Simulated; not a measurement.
**Sn2Pt: the effect of functional**

Crystal: Sn2Pt.

```xyz
3
Lattice="0.0000 3.2755 3.2755 3.2755 0.0000 3.2755 3.2755 3.2755 0.0000" Properties=species:S:1:pos:R:3 pbc="T T T"
Pt    0.0000    0.0000    0.0000
Sn    4.9133    4.9133    4.9133
Sn    1.6378    1.6378    1.6378
```

The cell isn't the ideal one: volume scaled by 1.06.

Alike in all runs:

```yaml
Program: an electronic-structure code
Task: single point
Potentials_or_basis: built-in PAW
k_mesh: 7 × 7 × 7
Occupations: fermi-dirac, width 0.05 eV
Spin: no spin polarisation
```

**Question.** One run gave: pressure -6.5 GPa. Which functional did it use?
A. PBE
B. PBEsol
C. r2SCAN
D. LDA

**Answer.** D.

| functional | cutoff | pressure (GPa) |
| --- | --- | --- |
| LDA | 420 eV (not typed: the program's choice for these potentials) | -6.5 |
| PBE | 420 eV (not typed: the program's choice for these potentials) | 0.0 |
| PBEsol | 420 eV (not typed: the program's choice for these potentials) | -4.3 |
| r2SCAN | 500 eV (not typed: the program's choice for these potentials) | -3.1 |

Caveats: the PAW data sets come from PBE, with cores solved anew for the run's functional, which leaves a small shift of forces and pressure (some runs).

Wall times with 3 atoms in the input: PBE single point, 1.1 s; PBEsol single point, 1.2 s; LDA single point, 1.6 s; r2SCAN single point, 3.2 s. They ran on 2 threads of Arm Neoverse V2. This isn't a like-for-like benchmark. The hosts were shared, and the program was a development build.
